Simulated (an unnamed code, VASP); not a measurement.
Given: the input of a run of VASP 6.6.1 on Co.

The input INCAR:

```
SYSTEM = Co
PREC = Accurate
ENCUT = 520
EDIFF = 1E-7
ISMEAR = -1
SIGMA = 0.05
LREAL = .FALSE.
LASPH = .TRUE.
NELM = 120
ALGO = Normal
ISIF = 2
LWAVE = .FALSE.
LCHARG = .FALSE.
ISPIN = 2
MAGMOM = 2 2
LORBIT = 11
LMAXMIX = 4
GGA = PS
NBANDS = 20
```

Contents of KPOINTS:

```
Automatic mesh
0
G
  12 12 7
  0 0 0
```

Contents of POSCAR:

```
Co
1.0
    2.4719999032      0.0000000000      0.0000000000
   -1.2359999516      2.1408147143      0.0000000000
    0.0000000000      0.0000000000      4.0211440800
Co
2
Direct
    0.6666666667      0.3333333333      0.7500000000
    0.3333333333      0.6666666667      0.2500000000
```

Potentials or basis: VASP PAW PBE potentials, release 64 (Co).

Command:

```console
$ cat potpaw_PBE.64/Co/POTCAR > POTCAR
$ mpirun -np 1 vasp_std > vasp.out
```

Q: Set up the same calculation for the unnamed code. Potentials there: unnamed-code PAW.

A: As run (the cutoff follows the program's own potentials):

Contents of input.yaml:

```yaml
crystal:
  lattice:
    - [2.4719999032, 0.0, 0.0]
    - [-1.2359999516, 2.1408147143, 0.0]
    - [0.0, 0.0, 4.02114408]
  atoms:
    - { symbol: Co, position: [0.6666666667, 0.3333333333, 0.75], spin: 2.0 }
    - { symbol: Co, position: [0.3333333333, 0.6666666667, 0.25], spin: 2.0 }
hamiltonian:
  xc: pbesol
  pseudopotentials: { kind: paw }
magnetization:
  spin_polarized: true
kpoints:
  mp_grid: { grid: [12, 12, 7] }
scf:
  occupations: { method: fermi_dirac, width: 0.05 }
output:
  forces: true
  stress: true
  eigenvalues: true
```

Potentials or basis: unnamed-code PAW.

Launch:

```bash
$ dft run input.yaml --threads 1 --pin off --max-ram 3584MiB --backend cpu --events-out ev --progress --plain --runs-dir out
```

Both were run:

|  | VASP | unnamed code | unnamed code less VASP |
| --- | --- | --- | --- |
| gap on the k mesh at the Fermi level (eV) | none | none | - |
| pressure (GPa) | -6.6 | -5.8 | +0.81 |
| largest component of the traceless stress (GPa) | 1.87 | 1.88 | +0.005 |
| net moment per atom (μB) | 1.59 | 1.60 | +0.007 |
| size of the moment on the site where the two differ most (μB) | 1.60 | 1.66 | +0.062 |

Site moments also hang on the region over which each program counts them. A gap of «none» marks a metal or a gap that the smearing closes. The two sets of potentials don't hold the same shells in valence.

Caveats: the PAW data sets were made with another functional, which shifts forces and pressure a little (VASP); the PAW data sets come from PBE, with cores solved anew for the run's functional, which leaves a small shift of forces and pressure (unnamed code).

Time and hardware:

|  | VASP | unnamed code |
| --- | --- | --- |
| wall time | not given | 14 s |
| run on | 1 core | 1 thread |
| processor | Intel Xeon 6975P-C (Granite Rapids) | Intel Xeon at 2.3 GHz |
| launch command | `mpirun -np 1 vasp_std > vasp.out` | `dft run input.yaml --threads 1 --pin off --max-ram 3584MiB --backend cpu --events-out ev --progress --plain --runs-dir out` |

Each run was timed once on a shared host, so it is rough. A time includes anything else that the run computed. The unnamed code was a development build.
